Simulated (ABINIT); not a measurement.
TbS:

```xyz
2
Lattice="0.0000 2.7580 2.7580 2.7580 0.0000 2.7580 2.7580 2.7580 0.0000" Properties=species:S:1:pos:R:3 pbc="T T T"
Tb    0.0000    0.0000    0.0000
S     2.7580    2.7580    2.7580
```

| Property | Result |
| --- | --- |
| Program | ABINIT 10.8.3 (patched build) |
| Task | relaxation of cell and atoms |
| Functional | LDA |
| Potentials or basis | JTH PAW LDA v2.0 |
| Cutoff | 544 eV |
| k mesh | 6 × 6 × 6 |
| Occupations | fermi-dirac, width 0.05 eV |
| Spin | collinear spin, ferromagnetic start |
| Starting moments | [6.0, 0.0] μB |
| Hubbard terms | Tb f U = 8 eV, J = 0.5 eV |

At the start: pressure 2.8 GPa; volume 20.98 Å³/atom.

Question: How do energy, volume and symmetry change on relaxing?

Answer: Over 4 steps the energy falls by 6.6 meV/atom and the volume is 21.77 Å³/atom (+3.8 %); space group Fm-3m (No. 225, to 0.05 Å); moment 0.83 μB per cell.

Step by step:
```
step  energy change (eV)  largest force (eV/Å)  pressure (GPa)  volume (Å³)
   1              0.0000                0.0000            2.76        41.96
   2             -0.0054                0.0000            2.08        42.31
   3             -0.0131                0.0000            0.12        43.46
   4             -0.0132                0.0000            0.01        43.54
```

Final structure:
```cif
data_structure
_symmetry_space_group_name_H-M 'P 1'
_symmetry_Int_Tables_number 1
_cell_length_a 3.9488
_cell_length_b 3.9488
_cell_length_c 3.9488
_cell_angle_alpha 60.000
_cell_angle_beta 60.000
_cell_angle_gamma 60.000
_cell_volume 43.54
loop_
_atom_site_label
_atom_site_type_symbol
_atom_site_fract_x
_atom_site_fract_y
_atom_site_fract_z
_atom_site_occupancy
Tb1 Tb 0.00000 0.00000 0.00000 1
S1 S 0.50000 0.50000 0.50000 1
```

Caveat: the magnetic or orbital state may not be the lowest; the moment fell far below its start of 6 μB, so a state of higher moment may lie lower in energy.

Time and hardware: the LDA+U cell relaxation behind this (2 atoms in its input) took 6.7 min of wall time on one thread of Arm Neoverse V1. The command was `abinit run.abi > log 2>&1`. The host was shared, so the time is rough.
